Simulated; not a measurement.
# LaRu3Si2 (P6_3/mcm, relaxed from a LaSi2Ru3-type start): other levels of theory at one geometry

The task here is to estimate one member of a computed series from the others.

Program: an electronic-structure code. Level of theory: DFT at several levels, plane waves, PAW. These are calculated values, not measurements.

1 further run of the same task is left out (for a known fault of the program).

## The starting structure

It takes space group P6_3/mcm (No. 193, hexagonal). Conventional cell: a = 5.653 Å, b = 5.653 Å, c = 7.272 Å, α = 90.00°, β = 90.00°, γ = 120.00°. La (site symmetry -3m) is surrounded by 6 Si at 3.26 Å and 12 Ru at 3.26 to 3.46 Å and 2 La at 3.64 Å. Around Si (site symmetry 32) lie 6 Ru at 2.45 Å and 3 La at 3.26 Å. Ru (site symmetry m2m) has 4 Si at 2.45 Å as nearest neighbours.

As a file:

```
CELL_PARAMETERS angstrom
5.65283 0.00000 0.00000
-2.82642 4.89550 0.00000
0.00000 0.00000 7.27250
ATOMIC_POSITIONS crystal
La 0.00000 0.00000 0.00000
La 0.00000 0.00000 0.50000
Si 0.33333 0.66667 0.00000
Si 0.66667 0.33333 0.50000
Si 0.66667 0.33333 0.00000
Si 0.33333 0.66667 0.50000
Ru 0.47962 0.00000 0.25000
Ru 0.47962 0.47962 0.75000
Ru 0.00000 0.47962 0.25000
Ru 0.52038 0.00000 0.75000
Ru 0.52038 0.52038 0.25000
Ru 0.00000 0.52038 0.75000
```

An earlier run at PBE left this cell at 16.771 Å³/atom and 0.00 GPa (6×6×4 mesh), metallic.

Levels to run: PBE+SOC; r²SCAN; PBEsol; LDA. Hardware: 4 threads of AMD EPYC 7R43 (Zen 3), shared host.

Set-up of the first run:

Contents of input.yaml:

```yaml
crystal:
  lattice:
    - [5.6528313448, 0.0, 0.0]
    - [-2.8264156725, 4.8954955479, 0.0]
    - [0.0, 0.0, 7.272498097]
  atoms:
    - { symbol: La, position: [0.0, 0.0, 0.0] }
    - { symbol: La, position: [0.0, 0.0, 0.5] }
    - { symbol: Si, position: [0.3333333333, 0.6666666667, 0.0] }
    - { symbol: Si, position: [0.6666666667, 0.3333333333, 0.5] }
    - { symbol: Si, position: [0.6666666667, 0.3333333333, 0.0] }
    - { symbol: Si, position: [0.3333333333, 0.6666666667, 0.5] }
    - { symbol: Ru, position: [0.4796221098, 1.0, 0.25] }
    - { symbol: Ru, position: [0.4796221098, 0.4796221098, 0.75] }
    - { symbol: Ru, position: [0.0, 0.4796221098, 0.25] }
    - { symbol: Ru, position: [0.5203778902, 0.0, 0.75] }
    - { symbol: Ru, position: [0.5203778902, 0.5203778902, 0.25] }
    - { symbol: Ru, position: [1.0, 0.5203778902, 0.75] }
basis:
  ecutwfc: 420
  ecutrho_ratio: 4
kpoints:
  mp_grid: { grid: [6, 6, 4] }
hamiltonian:
  xc: pbe
scf:
  occupations: { method: gaussian, width: 0.05 }
output:
  forces: true
  stress: true
  eigenvalues: true
  populations: true
  hubbard: { sites: [{ species: La, l: f }] }
  dos: { projected: true, de: 0.02 }
  write_density: true
  write_potential: true
  elf: true
  volumetric_format: npy
magnetization:
  noncollinear: true
  spin_orbit: true
```

The run is started by

```sh
$ dft run input.yaml --threads 4 --pin off --max-ram 8192MiB --backend cpu --events-out ev --progress --plain --runs-dir out
```

Steps of the session up to this table: PBE+SOC; r²SCAN; PBEsol; LDA.

One of the session's tables, all rows but one given; the rest of the session is left out.

```
  level  pressure (GPa)
    PBE             0.0
    LDA            -9.2
 PBEsol            -5.7
PBE+SOC             0.1
 r²SCAN               ?
```

**Question.** Estimate the row for r²SCAN.

As computed: pressure (GPa): -2.6. In the column «pressure (GPa)» it lies between PBEsol (-5.7) and PBE (0.0).

The pressure runs from -9.2 GPa (LDA) to 0.1 GPa (PBE+SOC); a negative pressure means that level wants a smaller cell, a positive one a larger cell. Total energies of different levels have different zeros and can't be compared.

Limits of these values: Warnings in the runs' records: structure snapped to symmetry.

Wall-clock times with 12 atoms in the input: LDA single point, 11 s; PBEsol single point, 15 s; r2SCAN single point, 20 s; PBE single point, 56 s; PBE single point with spin-orbit coupling, 2.2 min. They ran on 4 threads of AMD EPYC 7R43 (Zen 3). The times give a sense of scale, and aren't a controlled comparison. The machines were shared, so the times are rough. The program was a development build.
